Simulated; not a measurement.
# AlRu: zone-centre modes at 5 GPa

Level of theory: DFT PBEsol, scalar-relativistic, plane waves, PAW. Cutoff 420 eV, 14×14×14 k-points (Γ-centred), Fermi-Dirac smearing of 0.15 eV. No spin polarisation. Phonons by linear response, acoustic sum rule imposed.

The cell, relaxed at 5 GPa:
```yaml
crystal:
  lattice:
    - [2.95659, 0.00000, 0.00000]
    - [0.00000, 2.95659, 0.00000]
    - [0.00000, 0.00000, 2.95659]
  atoms:
    - { symbol: Al, position: [0.00000, 0.00000, 0.00000] }
    - { symbol: Ru, position: [0.50000, 0.50000, 0.50000] }
```

In a metal, frequencies and elastic constants depend on the k mesh and the smearing, soft modes and shear constants most. Other phases may be more stable at this pressure.

**Question.** Is this structure stable against zone-centre distortions?

**Answer.** Yes, at Γ: no optical mode is imaginary. Strains and other wave vectors aren't tested by this run.

**Question.** List the optical modes at Γ (i marks imaginary ones).

**Answer.**
| frequency (cm⁻¹) | degeneracy |
| --- | --- |
| 333 | 3 |

Cost: 1 run of about 0.41 core-minutes, on Intel Xeon Platinum 8259CL (Skylake/Cascade Lake) (shared hosts).